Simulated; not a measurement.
# NaTiO2 (R-3m): reference runs

Aim: a first look at NaTiO2 with PBE, on the cell as given and on a disturbed one.

All numbers are computed with an electronic-structure code; they aren't measurements. Logs are shortened: lines on timing, memory, paths and dates and some standing lists are left out, and cuts for length are marked.

### 1 The crystal as given

The structure is trigonal, space group R-3m (No. 166). The conventional cell has a = 3.013 Å, b = 3.013 Å, c = 16.197 Å, α = 90.00°, β = 90.00°, γ = 120.00°. Ti (site symmetry -3m) has 6 O at 2.07 Å as nearest neighbours. Around Na (site symmetry -3m) lie 6 O at 2.35 Å. Around O (site symmetry 3m) lie 3 Ti at 2.07 Å and 3 Na at 2.35 Å.

The cell comes from a database or a generator and needn't be the stable form of this composition.

### 2 Single point, PBE

Input file input.yaml:

```yaml
crystal:
  lattice:
    - [1.50659145, 0.8698309792, 5.3990454898]
    - [-1.50659145, 0.8698309792, 5.3990454898]
    - [0.0, -1.7396619584, 5.3990454898]
  atoms:
    - { symbol: Ti, position: [0.5, 0.5, 0.5] }
    - { symbol: Na, position: [0.0, 0.0, 0.0] }
    - { symbol: O, position: [0.23619639, 0.23619639, 0.23619639] }
    - { symbol: O, position: [0.76380361, 0.76380361, 0.76380361] }
kpoints:
  mp_grid: { grid: [10, 10, 10] }
scf:
  occupations: { method: fermi_dirac, width: 0.05 }
hamiltonian:
  xc: pbe
  pseudopotentials: { kind: all_electron, lapw: { basis_error: 0.001 } }
output:
  forces: true
  stress: true
  eigenvalues: true
  populations: true
```

Potentials or basis: all-electron LAPW, scalar-relativistic.

The run is started by

```
$ dft run input.yaml --threads 2 --pin off --max-ram 6144MiB --backend cpu --events-out ev --progress --plain --runs-dir out
```

What it wrote:

```text
Warning: RAYON_NUM_THREADS=2 ignored (pool sized by the plan → 2); use --threads N
Ti: projections on atomic orbitals take those of the free atom 1s2 2s2 2p6 3s2 3p6 3d2 4s2, of charge +0.00 (hamiltonian.pseudopotentials.projection_atoms)
Na: projections on atomic orbitals take those of the free atom 1s2 2s2 2p6 3s1, of charge +0.00 (hamiltonian.pseudopotentials.projection_atoms)
O: projections on atomic orbitals take those of the free atom 1s2 2s2 2p4, of charge +0.00 (hamiltonian.pseudopotentials.projection_atoms)
LAPW: plane waves up to 9.808 Å⁻¹, error target 1.0e-3 eV per atom; small_component_spin mean_spin; O in spheres of 0.958 Å, 8 of its electrons in bands, Dirac shells []; Na in spheres of 1.114 Å, 9 of its electrons in bands, Dirac shells []; Ti in spheres of 1.114 Å, 20 of its electrons in bands, Dirac shells [] (how accurate: hamiltonian.pseudopotentials.lapw.basis_error, Limitations)
Engine: dft, aarch64-unknown-linux-gnu
Pseudopotentials: kind: all_electron
Pseudopotential: Ti, LAPW, valence charge 20, lapw/all_electron/scalar/gaussian/Ti, Koelling and Harmon's equation, gaussian nucleus
Pseudopotential: Na, LAPW, valence charge 9, lapw/all_electron/scalar/gaussian/Na, Koelling and Harmon's equation, gaussian nucleus
Pseudopotential: O, LAPW, valence charge 8, lapw/all_electron/scalar/gaussian/O, Koelling and Harmon's equation, gaussian nucleus
Functional definition: PBE
  parameter kappa = 0.804
  parameter beta = 0.06672455060314922
  exchange = pbe_x(kappa = kappa, mu = beta*pi^2/3)
  correlation = pbe_c(beta = beta)
Crystal: 4 atoms, lattice volume = 42.452 Å³
Basis set: ecut = 366.540351747541 eV, 683 PW (Γ), FFT grids on a1−a3, a2−a3, a3, exchange–correlation at level 2
Bands: 27, of which v1, the nominal top of the filled ones, is band 23 counted from 1 (22 counted from 0)
Symmetry: 12 space group operations
Space group: R-3m (ITA 166), of the structure as read, at distance tolerance 3.5e-5 Å
k-points: 116 of 1000
Non-local potential: Ti, projectors of the file, none
Non-local potential: Na, projectors of the file, none
Non-local potential: O, projectors of the file, none
Initial density: superposition of atomic densities (chi_scale 0.1, normalization cell, long waves kept (reshape's long-wave potential 0.08 eV rms))
Initial wavefunctions: plane waves of lowest kinetic energy (no species holds an atomic orbital)
Functional: x = pbe(κ = 0.804, μ = 0.2195149727645171), c = pbe(β = 0.06672455060314922)
iter 1 solved again at ethr=1.59e-2 eV; its pass at ethr=1.00e-1 eV (dr2=7.15e0 eV) is discarded
SCF iter   1: F=—  HF=-31758.666426 eV  |F-HF|=—  |Δ(HF+E_count)|=         —  Δρ=1.20e-1  dr2=7.15e0  ethr=1.59e-2  ⟨swp⟩=2.0  Hψ=19895  notcnv=0
preconditioner: auto → Kerker (q_TF=auto, 2.755 Å⁻¹)  [metal: Δε(μ)=0.010 eV  Ē_g=16.205 eV  σ=0.050 eV  W_gap=0.05  n_scr=16 (ndim 8)  ℏωp=27.3 eV  f_vac=0.000  D(μ)=2.58/eV (n_scr^D=28)]
SCF iter   2: F=—  HF=-31755.645751 eV  |F-HF|=—  |Δ(HF+E_count)|=    3.02e0  Δρ=3.55e-2  dr2=1.22e0  ethr=1.59e-2  ⟨swp⟩=3.0  Hψ=9974  notcnv=0
SCF iter   3: F=—  HF=-31755.159720 eV  |F-HF|=—  |Δ(HF+E_count)|=   4.86e-1  Δρ=3.86e-2  dr2=9.27e-1  ethr=2.72e-3  ⟨swp⟩=3.0  Hψ=10447  notcnv=0
SCF iter   4: F=—  HF=-31755.093893 eV  |F-HF|=—  |Δ(HF+E_count)|=         —  Δρ=1.49e-2  dr2=3.34e-1  ethr=2.06e-3  ⟨swp⟩=2.6  Hψ=9504  notcnv=0
the basis was enlarged: its passes take 446.9 KiB over the memory plan, 2 of 2 planned eigensolver slots
SCF iter   5: F=—  HF=-31755.041318 eV  |F-HF|=—  |Δ(HF+E_count)|=   5.26e-2  Δρ=1.64e-2  dr2=2.42e-1  ethr=7.41e-4  ⟨swp⟩=2.0  Hψ=9810  notcnv=0
iter 6 solved again at ethr=4.59e-5 eV; its pass at ethr=5.38e-4 eV (dr2=2.07e-2 eV) is discarded
SCF iter   6: F=—  HF=-31754.973384 eV  |F-HF|=—  |Δ(HF+E_count)|=   6.79e-2  Δρ=3.10e-3  dr2=2.06e-2  ethr=4.59e-5  ⟨swp⟩=2.0  Hψ=16252  notcnv=0
SCF iter   7: F=—  HF=-31754.969724 eV  |F-HF|=—  |Δ(HF+E_count)|=   3.66e-3  Δρ=3.19e-3  dr2=1.05e-2  ethr=4.57e-5  ⟨swp⟩=2.5  Hψ=9747  notcnv=0
SCF iter   8: F=—  HF=-31754.968120 eV  |F-HF|=—  |Δ(HF+E_count)|=   1.60e-3  Δρ=1.88e-3  dr2=2.81e-3  ethr=2.34e-5  ⟨swp⟩=2.0  Hψ=9546  notcnv=0
SCF iter   9: F=—  HF=-31754.967427 eV  |F-HF|=—  |Δ(HF+E_count)|=   6.93e-4  Δρ=9.73e-4  dr2=7.14e-4  ethr=6.24e-6  ⟨swp⟩=2.0  Hψ=9652  notcnv=0
SCF iter  10: F=—  HF=-31754.967189 eV  |F-HF|=—  |Δ(HF+E_count)|=   2.37e-4  Δρ=1.03e-4  dr2=6.63e-6  ethr=1.59e-6  ⟨swp⟩=2.8  Hψ=9770  notcnv=0
SCF iter  11: F=—  HF=-31754.967175 eV  |F-HF|=—  |Δ(HF+E_count)|=   1.41e-5  Δρ=2.67e-5  dr2=3.43e-7  ethr=1.47e-8  ⟨swp⟩=3.0  Hψ=10091  notcnv=0
SCF iter  12: F=-31754.967175 eV  HF=-31754.967175 eV  |F-HF|=1.81e-8  |Δ(HF+E_count)|=   4.36e-8  Δρ=7.02e-6  dr2=2.62e-8  ethr=7.62e-10  ⟨swp⟩=3.0  Hψ=10449  notcnv=0
SCF 1 converged in 12 iterations: F = -31754.967175 eV  dr2 = 2.62e-8
SCF converged after 12 iterations
Free energy (F): -31754.967175 eV
Harris-Foulkes:  -31754.967175 eV  (|F-HF|=1.81e-8)
Internal energy: -31754.947188 eV  (E = F + TS)
E sigma→0 (E₀):  -31754.957182 eV
Entropy (-TS):   -0.019988 eV (-4.997 meV/atom)
Fermi energy:    11.915976 eV
--- Per-component energies (eV) ---
  E_band       = -5923.023672
  E_kinetic    = 31976.549454
  E_xc         = -2007.871916
  E_electrostatic = -61723.624726  (all electrons and nuclei)
  E_smearing   = -0.019988  (= −TS)
  E_closure    = 0.000000  (closes the sum)
  E_atoms      = -31727.198425  (free atoms, spherical and without spin; not in F)
  Σ components = -31754.967175   (vs F -31754.967175, Δ=0.00e0)
  Basis errors (estimates in eV, not in F): energy 3.2e-4 per atom: plane waves 2.7e-4 (1.5e-4 summed), levels above the bands 4.3e-28, relativity 5.3e-8, radial functions 5.0e-5, core shells 4.0e-11; eigenvalues (radial functions only) 3.6e-6; not estimated: angular momenta, meshes, grids; target (lapw.basis_error) 1.0e-3; muffin-tin radii O 0.958 Å, Na 1.114 Å, Ti 1.114 Å
--- Forces (eV/Å), atoms counted from 1 ---
  atom   1  Ti     0.00000000     0.00000000     0.00000000
  atom   2  Na    -0.00000000     0.00000000     0.00000000
  atom   3  O     -0.00000000     0.00000000     0.19822565
  atom   4  O      0.00000000    -0.00000000    -0.19822565
  max |Σ_I F_I| component: 2.14e-30 eV/Å
--- Stress (GPa, compression-positive) ---
       -0.147558       0.000000      -0.000000
        0.000000      -0.147558       0.000000
       -0.000000       0.000000       6.072499
  P = ⅓ Tr σ = 1.9258 GPa (19.258 kbar)
--- Band table (eV; the first three rows and the last of 116) ---
  k-point 0: bands = ["-520.7982", "-495.4122", "-495.4122", "-428.0724", "-428.0724", "-428.0281", "-46.4572", "-40.7390", "-22.7280", "-22.5553", "-22.5553", "-12.7293", "-12.5845", "-12.5845", "-8.6475", "-7.3626", "4.2072", "5.9915", "5.9915", "7.6846", "8.1309", "8.1309", "12.0645", "12.0645", "12.6884", "13.9267", "14.8939"]
  k-point 1: bands = ["-520.7982", "-495.4122", "-495.4122", "-428.0724", "-428.0724", "-428.0281", "-46.4513", "-40.7369", "-22.7160", "-22.6044", "-22.5649", "-12.7203", "-12.6116", "-12.5893", "-8.5367", "-7.3984", "4.3729", "5.7995", "6.0452", "7.6371", "7.8020", "7.9839", "12.0471", "12.2328", "12.7245", "14.2715", "14.7946"]
  k-point 2: bands = ["-520.7982", "-495.4122", "-495.4122", "-428.0724", "-428.0724", "-428.0281", "-46.4358", "-40.7311", "-22.7330", "-22.6827", "-22.5899", "-12.6978", "-12.6789", "-12.6019", "-8.2548", "-7.4809", "4.7863", "5.5102", "6.1659", "6.5946", "7.6750", "7.8582", "11.9147", "12.6056", "12.8851", "14.2444", "14.9410"]
  k-point 115: bands = ["-520.7982", "-495.4122", "-495.4122", "-428.0724", "-428.0724", "-428.0281", "-46.4572", "-40.7391", "-22.7271", "-22.5553", "-22.5553", "-12.7542", "-12.5845", "-12.5845", "-8.4140", "-7.6031", "4.9709", "6.0292", "6.0292", "6.4523", "8.0615", "8.0615", "12.0770", "12.0770", "12.7390", "14.9392", "14.9392"]
--- Löwdin populations: 4 sites ---
  site symbol       q [e]
     0     Ti     20.9018
     1     Na     10.2609
     2      O      8.8589
     3      O      8.8589
  spilling = 0.002436 (of n_electrons = 49.000000)
```

It took 35 s on 2 threads of Arm Neoverse V2, shared host; peak memory 0.78 GiB.

What came out:

```yaml
Free_energy: -31754.9672 eV
Pressure: 1.9 GPa
Largest_force: 0.198 eV/Å
Band_gap_on_the_k_mesh: none (metal or under the smearing width)
Loewdin_charges: Ti +1.10; Na +0.74; O -0.86 e
```

Forces in eV/Å, atoms in the order of the input:
```
Ti   0.000  0.000  0.000
Na   0.000  0.000  0.000
O    0.000  0.000  0.198
O    0.000  0.000 -0.198
```

Caveat: an odd number of electrons without spin polarisation forces a metal; a magnetic or distorted state may lie lower; semilocal functionals often make such compounds metallic where correlation or magnetic order opens a gap, which also shifts bond lengths.

### 3 Single point, PBE (atoms moved at random, drawn with an rms of 0.05 Å)

input.yaml, as its differences from that of step 2:

```diff
@@ -6,6 +6,6 @@
   atoms:
-    - { symbol: Ti, position: [0.5, 0.5, 0.5] }
-    - { symbol: Na, position: [0.0, 0.0, 0.0] }
-    - { symbol: O, position: [0.23619639, 0.23619639, 0.23619639] }
-    - { symbol: O, position: [0.76380361, 0.76380361, 0.76380361] }
+    - { symbol: Ti, position: [0.509763, 0.48211, 0.516636] }
+    - { symbol: Na, position: [-0.014916, 0.015506, 0.001729] }
+    - { symbol: O, position: [0.234205, 0.228978, 0.254419] }
+    - { symbol: O, position: [0.780379, 0.749088, 0.765558] }
 kpoints:
```

Potentials or basis: all-electron LAPW, scalar-relativistic.

The run is started by

```
$ dft run input.yaml --threads 2 --pin off --max-ram 6144MiB --backend cpu --events-out ev --progress --plain --runs-dir out
```

What it wrote:

```text
Warning: RAYON_NUM_THREADS=2 ignored (pool sized by the plan → 2); use --threads N
Ti: projections on atomic orbitals take those of the free atom 1s2 2s2 2p6 3s2 3p6 3d2 4s2, of charge +0.00 (hamiltonian.pseudopotentials.projection_atoms)
Na: projections on atomic orbitals take those of the free atom 1s2 2s2 2p6 3s1, of charge +0.00 (hamiltonian.pseudopotentials.projection_atoms)
O: projections on atomic orbitals take those of the free atom 1s2 2s2 2p4, of charge +0.00 (hamiltonian.pseudopotentials.projection_atoms)
LAPW: plane waves up to 9.915 Å⁻¹, error target 1.0e-3 eV per atom; small_component_spin mean_spin; O in spheres of 0.948 Å, 8 of its electrons in bands, Dirac shells []; Na in spheres of 1.100 Å, 9 of its electrons in bands, Dirac shells []; Ti in spheres of 1.100 Å, 20 of its electrons in bands, Dirac shells [] (how accurate: hamiltonian.pseudopotentials.lapw.basis_error, Limitations)
[... 10 set-up lines as earlier in the session ...]
Crystal: 4 atoms, lattice volume = 42.452 Å³
Basis set: ecut = 374.5804338550054 eV, 689 PW (Γ), FFT grids on a1−a3, a2−a3, a3, exchange–correlation at level 2
Bands: 27, of which v1, the nominal top of the filled ones, is band 23 counted from 1 (22 counted from 0)
Symmetry: 1 space group operations
Space group: P1 (ITA 1), of the structure as read, at distance tolerance 3.5e-5 Å
k-points: 504 of 1000 (time reversal used)
[... 3 set-up lines as earlier in the session ...]
Initial density: superposition of atomic densities (chi_scale 0.1, normalization cell, long waves kept (reshape's long-wave potential 0.07 eV rms))
[... 2 set-up lines as earlier in the session ...]
[... 16 lines left out ...]
SCF iter  13: F=—  HF=-31754.949198 eV  |F-HF|=—  |Δ(HF+E_count)|=   3.28e-7  Δρ=1.85e-5  dr2=1.57e-7  ethr=1.17e-9  ⟨swp⟩=3.0  Hψ=45199  notcnv=0
SCF iter  14: F=-31754.949197 eV  HF=-31754.949197 eV  |F-HF|=7.94e-9  |Δ(HF+E_count)|=   8.47e-8  Δρ=5.27e-6  dr2=1.50e-8  ethr=3.48e-10  ⟨swp⟩=3.0  Hψ=43583  notcnv=0
SCF 1 converged in 14 iterations: F = -31754.949197 eV  dr2 = 1.50e-8
SCF converged after 14 iterations
Free energy (F): -31754.949197 eV
Harris-Foulkes:  -31754.949197 eV  (|F-HF|=7.94e-9)
Internal energy: -31754.929878 eV  (E = F + TS)
E sigma→0 (E₀):  -31754.939538 eV
Entropy (-TS):   -0.019319 eV (-4.830 meV/atom)
Fermi energy:    11.844454 eV
--- Per-component energies (eV) ---
  E_band       = -5923.730158
  E_kinetic    = 31975.940321
  E_xc         = -2007.729922
  E_electrostatic = -61723.140277  (all electrons and nuclei)
  E_smearing   = -0.019319  (= −TS)
  E_closure    = 0.000000  (closes the sum)
  E_atoms      = -31727.198425  (free atoms, spherical and without spin; not in F)
  Σ components = -31754.949197   (vs F -31754.949197, Δ=0.00e0)
  Basis errors (estimates in eV, not in F): energy 3.3e-4 per atom: plane waves 2.9e-4 (1.6e-4 summed), levels above the bands 7.9e-28, relativity 5.7e-8, radial functions 4.6e-5, core shells 5.6e-11; eigenvalues (radial functions only) 2.8e-6; not estimated: angular momenta, meshes, grids; target (lapw.basis_error) 1.0e-3; muffin-tin radii O 0.948 Å, Na 1.100 Å, Ti 1.100 Å
--- Forces (eV/Å), atoms counted from 1 ---
  atom   1  Ti    -0.13743033     0.10919611    -0.41927887
  atom   2  Na     0.20319530    -0.07122592     0.20038045
  atom   3  O      0.10030213     0.10460792     0.02628668
  atom   4  O     -0.16606673    -0.14257873     0.19259650
  max |Σ_I F_I| component: 1.52e-5 eV/Å
--- Stress (GPa, compression-positive) ---
       -0.594073       0.312563       0.709113
        0.312563      -1.009932       0.649774
        0.709113       0.649774       5.126394
  P = ⅓ Tr σ = 1.1741 GPa (11.741 kbar)
--- Band table (eV; the first three rows and the last of 504) ---
  k-point 0: bands = ["-520.8709", "-495.4768", "-495.3867", "-428.1504", "-428.1392", "-428.1031", "-46.5161", "-40.6816", "-22.7868", "-22.6188", "-22.5992", "-12.6814", "-12.5291", "-12.5247", "-8.6371", "-7.3705", "4.2084", "6.0050", "6.0705", "7.6872", "8.1196", "8.1393", "11.9737", "12.0584", "12.5795", "13.9446", "14.6780"]
  k-point 1: bands = ["-520.8709", "-495.4768", "-495.3867", "-428.1504", "-428.1392", "-428.1031", "-46.5103", "-40.6794", "-22.7762", "-22.6513", "-22.6230", "-12.6719", "-12.5531", "-12.5335", "-8.5295", "-7.4021", "4.3712", "5.8555", "6.0666", "7.6381", "7.8061", "7.9809", "12.0114", "12.1607", "12.6206", "14.2981", "14.6192"]
  k-point 2: bands = ["-520.8709", "-495.4768", "-495.3867", "-428.1504", "-428.1392", "-428.1031", "-46.4950", "-40.6736", "-22.7864", "-22.7332", "-22.6486", "-12.6480", "-12.6222", "-12.5462", "-8.2578", "-7.4724", "4.7736", "5.5504", "6.1661", "6.6107", "7.6823", "7.8429", "11.8749", "12.5210", "12.7987", "14.1778", "14.8956"]
  k-point 503: bands = ["-520.8709", "-495.4768", "-495.3867", "-428.1504", "-428.1392", "-428.1031", "-46.5161", "-40.6816", "-22.7859", "-22.6188", "-22.5992", "-12.7070", "-12.5291", "-12.5247", "-8.3930", "-7.6211", "4.9777", "6.0440", "6.1048", "6.4521", "8.0468", "8.0680", "11.9858", "12.0710", "12.6403", "14.7192", "14.8899"]
--- Löwdin populations: 4 sites ---
  site symbol       q [e]
     0     Ti     20.9008
     1     Na     10.2599
     2      O      8.8606
     3      O      8.8591
  spilling = 0.002441 (of n_electrons = 49.000000)
```

Wall time 4.8 min (2 threads of Arm Neoverse V2, shared host); peak memory 1.9 GiB.

What came out:

```yaml
Free_energy: -31754.9492 eV
Pressure: 1.2 GPa
Largest_force: 0.455 eV/Å
Band_gap_on_the_k_mesh: none (metal or under the smearing width)
Loewdin_charges: Ti +1.10; Na +0.74; O -0.86 e
```

Forces in eV/Å, atoms in the order of the input:
```
Ti  -0.137  0.109 -0.419
Na   0.203 -0.071  0.200
O    0.100  0.105  0.026
O   -0.166 -0.143  0.193
```

Caveat: an odd number of electrons without spin polarisation forces a metal; a magnetic or distorted state may lie lower; semilocal functionals often make such compounds metallic where correlation or magnetic order opens a gap, which also shifts bond lengths.
